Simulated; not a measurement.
TaRu:

```
CELL_PARAMETERS angstrom
1.65412 -2.34161 0.00000
1.65412 2.34161 0.00000
0.00000 0.00000 4.16242
ATOMIC_POSITIONS crystal
Ta 0.50000 0.50000 0.50000
Ru 0.00000 0.00000 0.00000
```

The cell comes from a database or a generator and needn't be the stable form of this composition.

Base run:

| Quantity | Value |
| --- | --- |
| Program | unnamed code |
| Functional | LDA |
| Potentials or basis | all-electron LAPW, scalar-relativistic |
| Cutoff | 296 eV |
| Density cutoff | 1183 eV |
| Basis error allowed | 0.001 eV/atom |
| k mesh | 10 × 10 × 7 |
| Occupations | fermi-dirac, width 0.05 eV |
| Spin | no spin polarisation |

Its results: pressure -13.9 GPa.

Problem. The run is repeated on the same cell with these changes: functional from LDA to PBEsol. What comes out?

Solution. Pressure -8.7 GPa.

PBEsol binds less tightly than LDA, so the same cell stands under more pressure.

Not every run made on this cell is shown here.

Wall-clock times with 2 atoms in the input: PBEsol band structure, 83 s; LDA band structure, 84 s. They ran on one thread of Intel Xeon Platinum 8259CL (Skylake/Cascade Lake). Each time covers all that its run computed. The hosts were shared, and the program was a development build.
